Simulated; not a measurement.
**SrAlGeH: what symmetry allows forces and stress to be**

```
Sr Al Ge H
1.0
     4.04619    0.00000    0.00000
    -2.02309    3.50410    0.00000
     0.00000    0.00000    5.15861
Sr Al Ge H
1 1 1 1
Direct
  0.33333 0.66667 0.01548
  0.00000 0.00000 0.44179
  0.66667 0.33333 0.53925
  0.00000 0.00000 0.13268
```

Computed with DFT PBE, scalar-relativistic, plane waves, PAW.

Cutoff 420 eV; k points 9×9×8 on the computed 4-atom cell (Γ-centred); Gaussian smearing, width 0.05 eV; no spin polarisation.

This distorted cell has space group P3m1, with 6 operations.

Task: Without a calculation: in which directions can each atom feel a force?

Result: A force must be left unchanged by every operation that keeps its atom in place, so it lies in the space that those operations leave fixed. Atoms that the group maps onto each other feel forces of one size.
```
atom site symmetry operations at the site equivalent to atom allowed force (Cartesian)
 Sr1            3m.                       6                   1   along (0.00, 0.00, 1.00)
 Al2            3m.                       6                   2   along (0.00, 0.00, 1.00)
 Ge3            3m.                       6                   3   along (0.00, 0.00, 1.00)
  H4            3m.                       6                   4   along (0.00, 0.00, 1.00)
```

That leaves 4 independent force components of 12, tied by 1 condition that the forces sum to zero, so 3 remain. A relaxation in this cell that keeps the symmetry moves the atoms in these directions alone.

Task: And the stress tensor?

Result: It must be invariant under the point group, which leaves 2 independent components: yz, xz, xy vanish; xx = yy.

Task: Do the computed values obey this?

Result: Yes. Forces (eV/Å):
```
Sr1  0.000  0.000 -0.561
Al2  0.000  0.000  1.262
Ge3  0.000  0.000  0.651
H4   0.000  0.000 -1.353
```

Stress (GPa, compression positive, xx yy zz yz xz xy): 10.51 10.51 3.53 0.00 0.00 0.00. The program imposes the same operations on density, forces and stress, so this confirms the analysis and is no independent test of the calculation.

Run time: the PBE single point behind this (4 atoms in its input) took 14 s on one thread (processor not recorded). The program was a development build.
